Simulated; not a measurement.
Runs of the program on Pd. It takes space group Fm-3m (No. 225, cubic). Conventional cell: a = 3.893 Å, b = 3.893 Å, c = 3.893 Å, α = 90.00°, β = 90.00°, γ = 90.00°. Pd (site symmetry m-3m) is surrounded by 12 Pd at 2.75 Å.

```tsv
task	level	cell	cutoff (eV)	pressure (GPa)	relaxed volume (Å³/atom)
relaxation of cell and atoms	PBEsol+D4	relaxed	-	0.0	14.33
relaxation of cell and atoms	PBEsol	relaxed	-	0.0	14.53
relaxation of cell and atoms	RPBE	relaxed	-	0.0	15.74
relaxation of cell and atoms	BLYP	relaxed	-	0.0	(b)
band structure	r2SCAN	as given	266	(a)	-
```

Alike in all rows: potentials or basis all-electron LAPW, scalar-relativistic; no spin polarisation; k mesh 12 × 12 × 12; smearing fermi-dirac 0.05 eV; basis error allowed 0.001 eV/atom.

Q: Fill in the values left out.

A: (a) 2.1; (b) 16.31.

Caveats: the volume moved by +11 % from the deposited cell, more than functionals usually miss (some runs).

Runs at the PBE level aren't shown here.

Time and hardware: 5 timed runs behind this took 5.7 to 16 s of wall time each (median 15 s), on one thread of Intel Xeon 6975P-C (Granite Rapids). The hosts were shared with other jobs. The program was a development build.
